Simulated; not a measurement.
Li2Ti3ZnO8 — electric field gradients

The cell is a Materials Project structure (computed, not necessarily an observed phase), taken as it stands.

Space group R3m:H (No. 160); a = 5.9836, c = 14.5852 Å, γ = 120.00°.

| site | Wyckoff | site symmetry | x | y | z |
| --- | --- | --- | --- | --- | --- |
| Li1 | 3a | 3m | 0.0000 | 0.0000 | 0.6256 |
| Li2 | 3a | 3m | 0.0000 | 0.0000 | 0.2458 |
| Ti | 9b | .m | 0.1638 | 0.8362 | 0.4595 |
| Zn | 3a | 3m | 0.0000 | 0.0000 | 0.0077 |
| O7 | 3a | 3m | 0.0000 | 0.0000 | 0.8670 |
| O8 | 9b | .m | 0.1530 | 0.8470 | 0.7186 |
| O11 | 3a | 3m | 0.0000 | 0.0000 | 0.3846 |
| O12 | 9b | .m | 0.8478 | 0.1522 | 0.5283 |

One atom of each set is listed; the run and its k-mesh use a cell of 14 atoms with edges of 5.96, 5.96, 5.96 Å.

Computed with an electronic-structure code: DFT, PBE, plane waves and PAW, scalar-relativistic, 420 eV cutoff, Γ-centred 5×5×5 k-points, Fermi–Dirac smearing 0.02 eV.

C_Q = eQV_zz/h, which is 24.18 MHz for Q = 1 b and V_zz = 10²¹ V/m²; η = (V_xx − V_yy)/V_zz.

⁷Li: I = 3/2, Q = -40.10 mb; Ti-47: I = 5/2, Q = 302.0 mb; Zn-67: I = 5/2, Q = 122.0 mb; 17O: I = 5/2, Q = -25.58 mb. Quadrupole moments are those of Pyykkö's year-2017 table.

| site | atoms | first shell | V_zz (10²¹ V/m²) | η | C_Q (MHz) |
| --- | --- | --- | --- | --- | --- |
| Li1 | 1 | 6 O at 2.09–2.12 Å | 0.011 | 0.00 | -0.010 |
| Li2 | 1 | 4 O at 2.02 Å | -0.010 | 0.00 | 0.010 |
| Ti | 3 | 6 O at 1.92–2.06 Å | 5.68 | 0.05 | 41.5 |
| Zn | 1 | 4 O at 1.98–2.05 Å; also 3 O at 3.31 Å | 2.15 | 0.00 | 6.35 |
| O7 | 1 | 1 Zn at 2.05 Å, 3 Ti at 2.06 Å | 2.85 | 0.00 | -1.77 |
| O8 | 3 | 1 Zn at 1.98 Å, 2 Ti at 2.00 Å, 1 Li at 2.09 Å | 4.26 | 0.74 | -2.63 |
| O11 | 1 | 3 Ti at 2.02 Å, 1 Li at 2.02 Å | -0.70 | 0.00 | 0.430 |
| O12 | 3 | 2 Ti at 1.92 Å, 2 Li at 2.02–2.12 Å; also 1 Zn at 3.31 Å | -1.93 | 0.39 | 1.20 |

An axis of threefold or higher order runs through Li1, Li2, Zn, O7 and O11, so V_zz lies along it and η is zero.

The run behind this (14 atoms in its input) needed 33 s (wall time) on one thread of Arm Neoverse V1. Command: `dft run input.yaml --threads 1 --pin off --max-ram 2560MiB --backend cpu --events-out ev --progress --plain --runs-dir out`. The host was shared, so the time is rough. The program was a development build.
